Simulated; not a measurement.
# YSi2Rh2 (I4/mmm): single point with LDA

Aim: the single point of YSi2Rh2 with LDA.

All numbers are computed with an electronic-structure code; they aren't measurements. Logs are shortened: lines on timing, memory, paths and dates and some standing lists are left out, and cuts for length are marked.

## Step 1: The undisturbed crystal

The structure is tetragonal, space group I4/mmm (No. 139). Conventional cell: a = 4.031 Å, b = 4.031 Å, c = 9.920 Å, α = 90.00°, β = 90.00°, γ = 90.00°. Rh (site symmetry -4m2) is surrounded by 4 Si at 2.37 Å. Y (site symmetry 4/mmm) is surrounded by 8 Si at 3.11 Å and 8 Rh at 3.20 Å. Around Si (site symmetry 4mm) lie 4 Rh at 2.37 Å and 1 Si at 2.48 Å.

## Step 2: Single point, LDA, spin-orbit coupling, no magnetisation (cell strained at random at fixed volume)

run.py

```python
import json

import ase.io
import numpy as np

import dft as az

atoms = ase.io.read("YSi2Rh2.xyz")

calculation = (
    az.Crystal.from_ase(atoms)
    .calculation()
    .kpoints(6, 6, 7)
    .functional("lda")
    .pseudopotentials(kind="paw_fr")
    .spin("noncollinear", soc=True)
    .scf(tolerance=1e-08)
    .mixing(preconditioner="resta")
    .occupations(method="fermi_dirac", width=0.05)
    .forces()
    .stress()
    .band_table(publish=True)
)
outcome = calculation.run(threads=2, events_out="events.jsonl")

report = outcome.report
for line in open("events.jsonl"):
    event = json.loads(line)
    if event["event"] == "scf_iter":
        d = event["data"]
        print(f"SCF {d['iter']:3d}  HF = {d['harris_foulkes_ev']:.6f} eV  dr2 = {d['dr2_ev']:.2e} eV")
    elif event["event"] in ("relax_step", "md_step"):
        d = event["data"]
        print(f"{event['event']} {d['step']:3d}  E = {d['lagrangian_ev']:.6f} eV")
np.set_printoptions(precision=5, suppress=True, linewidth=110)
print("converged:", report["converged"], "after", report["n_iterations"], "iterations")
print(f"free energy {report['free_energy_ev']:.6f} eV, Fermi level {report['fermi_energy_ev']:.4f} eV")
for key in ("band_edges_ev", "magnetization_mub", "site_moments_mub", "site_moments_nc_mub", "forces_ev_ang",
                "stress_gpa"):
    if report.get(key) is not None:
        print(key, np.array(report[key]), sep="\n")
```

YSi2Rh2.xyz

```xyz
5
Lattice="-1.8949050000 2.0486510000 4.9676070000 2.0877970000 -1.9023940000 4.9865570000 1.9537470000 1.9612360000 -4.9081750000" Properties=species:S:1:pos:R:3 pbc="T T T"
Rh     2.0689950000      0.0659852500      2.5277320000
Rh     0.0776440000      2.0415077500      2.5182570000
Y      0.0000000000      0.0000000000      0.0000000000
Si     0.1205575000      0.0914106250      6.2213525000
Si     0.0723345000      0.0548463750      3.7328115000
```

Potentials or basis: built-in PAW.

Run with:

```console
$ python run.py
```

What it wrote:

```text
DeckWarning: basis.ecutwfc = 420 eV, auto-derived from the records' recommended cutoffs: set by Rh (normal level)
DeckWarning: output.stress: scf.convergence.dr2_threshold = 1e-8 eV is looser than the 5e-10 eV advised for a printed stress (1e-10 eV for each atom of the cell: 5). What an SCF threshold leaves in a stress goes as its square root, and in the free energy as the threshold itself, and one threshold admits the most on a small cell: of the crystals measured, under no hybrid functional and no lock of the moments, on runs that ended wi [...]
PlacementWarning: RAYON_NUM_THREADS=2 ignored (pool sized by the plan → 2); use plan(threads=…)
SCF   1  HF = -17537.978067 eV  dr2 = 5.83e+01 eV
SCF   2  HF = -17538.172193 eV  dr2 = 4.53e+01 eV
SCF   3  HF = -17530.415310 eV  dr2 = 9.23e-01 eV
SCF   4  HF = -17530.272962 eV  dr2 = 3.64e-01 eV
SCF   5  HF = -17530.219711 eV  dr2 = 1.07e-01 eV
SCF   6  HF = -17530.203047 eV  dr2 = 1.92e-02 eV
SCF   7  HF = -17530.199272 eV  dr2 = 4.02e-03 eV
SCF   8  HF = -17530.198398 eV  dr2 = 2.45e-04 eV
SCF   9  HF = -17530.198344 eV  dr2 = 1.80e-06 eV
SCF  10  HF = -17530.198345 eV  dr2 = 6.07e-08 eV
SCF  11  HF = -17530.198345 eV  dr2 = 9.86e-09 eV
converged: True after 11 iterations
free energy -17530.198345 eV, Fermi level 15.1173 eV
magnetization_mub
0.0
site_moments_nc_mub
[[0. 0. 0.]
 [0. 0. 0.]
 [0. 0. 0.]
 [0. 0. 0.]
 [0. 0. 0.]]
forces_ev_ang
[[ 0.31237 -0.25522  0.02461]
 [-0.31237  0.25522 -0.02461]
 [ 0.       0.       0.     ]
 [ 0.2701   0.23117 -0.42631]
 [-0.2701  -0.23117  0.42631]]
stress_gpa
[[-4.26961 -3.44203 -4.26745]
 [-3.44203 -3.19617 -3.34026]
 [-4.26745 -3.34026 -4.33889]]
```

engine_input.yaml:

```text
crystal:
  lattice:
    - [-1.894905, 2.048651, 4.967607]
    - [2.087797, -1.902394, 4.986557]
    - [1.953747, 1.961236, -4.908175]
  atoms:
    - { symbol: Rh, position: [0.24999999999999994, 0.75, 0.5] }
    - { symbol: Rh, position: [0.75, 0.25, 0.5] }
    - { symbol: "Y", position: [0.0, 0.0, 0.0] }
    - { symbol: Si, position: [0.625, 0.625, -2.1958416165545848e-17] }
    - { symbol: Si, position: [0.37499999999999994, 0.37499999999999994, -1.1746244144973081e-17] }
kpoints:
  mp_grid:
    grid: [6, 6, 7]
hamiltonian:
  xc: lda
  pseudopotentials:
    kind: paw_fr
magnetization:
  noncollinear: true
  spin_orbit: true
scf:
  convergence:
    dr2_threshold: 1.0e-08
  mixing:
    preconditioner: resta
  occupations:
    method: fermi_dirac
    width: 0.05
output:
  forces: true
  stress: true
  eigenvalues: true
```

Wall time 92 s (2 threads of Arm Neoverse V1, shared host); peak memory 1.3 GiB.

What came out:

* Free energy: -17530.1983 eV
* Pressure: -3.9 GPa
* Largest force: 0.555 eV/Å
* Band gap on the k mesh: none (metal or under the smearing width)

Forces on the atoms (eV/Å):
```
Rh   0.312 -0.255  0.025
Rh  -0.312  0.255 -0.025
Y    0.000  0.000  0.000
Si   0.270  0.231 -0.426
Si  -0.270 -0.231  0.426
```

Levels at points of the mesh, in eV from the Fermi level:
```
             k point  band 50  band 51  band 52  band 53  band 54  band 55  band 56  band 57  band 58  band 59
  (0.00, 0.00, 0.00)    -1.06    -0.81    -0.81    -0.47    -0.47    -0.10    -0.10     2.31     2.31     2.42
 (0.00, -0.50, 0.00)    -2.14    -1.44    -1.44     0.01     0.01     1.66     1.66     1.97     1.97     2.76
 (-0.50, 0.00, 0.00)    -2.18    -1.46    -1.46    -0.06    -0.06     1.72     1.72     1.99     1.99     2.75
(-0.50, -0.50, 0.00)    -1.85    -1.77    -1.77    -1.40    -1.40     0.51     0.51     0.68     0.68     3.23
```

Caveat: the cell's inner coordinates are idealised or old, which leaves forces on the atoms; the thresholds are loose for stress.
